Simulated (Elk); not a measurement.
Write the native input for Elk 11.2.3 (patched build) that does the following.

- Task: band structure
- Functional: PBEsol
- Potentials or basis: APW+lo
- rgkmax: 8
- k mesh: 7 × 7 × 5
- Occupations: fermi-dirac, width 0.05 eV
- Spin: no spin polarisation
- Band path: G-M-K-G-A-L-H-A
- tasks: [0, 21]
- Muffin-tin radii: Te 2.54 bohr
- gmaxvr: 14
- lmaxapw: 10
- lmaxo: 10
- nrmtscf: 1.5
- nempty: 8
- epspot: 1e-06
- epsengy: 1e-05
- maxscl: 120
- tforce: yes

The system is Te.

```
Te
1.0
     4.45400    0.00000    0.00000
    -2.22700    3.85728    0.00000
     0.00000    0.00000    5.92400
Te
3
Direct
  0.73100 0.73100 0.00000
  0.00000 0.26900 0.66667
  0.26900 0.00000 0.33333
```

One way to write it, as run:

elk.in

```
tasks
  0
  21

xctype
  22

rgkmax
  8.0

gmaxvr
  14.0

lmaxapw
  10

lmaxo
  10

nrmtscf
  1.5

nempty
  8

epspot
  1e-06

epsengy
  1e-05

maxscl
  120

stype
  3

swidth
  0.001837466

tforce
  .true.

plot1d
  8 80
  0.0 0.0 0.0
  0.5 0.0 0.0
  0.3333333333 0.3333333333 0.0
  0.0 0.0 0.0
  0.0 0.0 0.5
  0.5 0.0 0.5
  0.3333333333 0.3333333333 0.5
  0.0 0.0 0.5

sppath
  './'

avec
  8.41684015908 0.00000000000 0.00000000000
  -4.20842007954 7.28919739744 0.00000000000
  0.00000000000 0.00000000000 11.19473756228

atoms
  1
  'Te.in'
  3
  0.7310000000 0.7310000000 0.0000000000   0.000 0.000 0.000
  0.0000000000 0.2690000000 0.6666666667   0.000 0.000 0.000
  0.2690000000 0.0000000000 0.3333333333   0.000 0.000 0.000

ngridk
  7 7 5
```

Te.in

```
 'Te'                                       : spsymb
 'tellurium'                                : spname
  -52.0000                                  : spzn
   232600.5708                              : spmass
  0.277350E-06    2.5400    40.9670    600    : rminsp, rmt, rmaxsp, nrmt
  17                                        : nstsp
   1   0   1   2.00000  T                   : nsp, lsp, ksp, occsp, spcore
   2   0   1   2.00000  T
   2   1   1   2.00000  T
   2   1   2   4.00000  T
   3   0   1   2.00000  T
   3   1   1   2.00000  T
   3   1   2   4.00000  T
   3   2   2   4.00000  T
   3   2   3   6.00000  T
   4   0   1   2.00000  T
   4   1   1   2.00000  T
   4   1   2   4.00000  T
   4   2   2   4.00000  F
   4   2   3   6.00000  F
   5   0   1   2.00000  F
   5   1   1   2.00000  F
   5   1   2   2.00000  F
   1                                        : apword
    0.1500   0  F                           : apwe0, apwdm, apwve
   0                                        : nlx
   5                                        : nlorb
   0   2                                    : lorbl, lorbord
    0.1500   0  F                           : lorbe0, lorbdm, lorbve
    0.1500   1  F
   1   2                                    : lorbl, lorbord
    0.1500   0  F                           : lorbe0, lorbdm, lorbve
    0.1500   1  F
   2   2                                    : lorbl, lorbord
    0.1500   0  F                           : lorbe0, lorbdm, lorbve
    0.1500   1  F
   2   2                                    : lorbl, lorbord
    0.1500   0  F                           : lorbe0, lorbdm, lorbve
   -1.5022   0  T
   0   2                                    : lorbl, lorbord
    0.1500   0  F                           : lorbe0, lorbdm, lorbve
   -0.5594   0  T
```

Potentials or basis: APW+lo.

Launch:

```sh
$ OMP_NUM_THREADS=4 elk
```

Results of the run:

```
Largest force           : 0.158 eV/Å
Band gap along the path : 0.12 eV, indirect (least direct gap 0.13 eV)
```

Caveat: spin-orbit coupling is left out, which moves the levels of the heavy elements; forces at this basis size can be off by some per cent; some core charge leaks from the spheres.

It took 100 s on 4 threads of Arm Neoverse N1, on a shared host, peak memory 0.3 GiB.
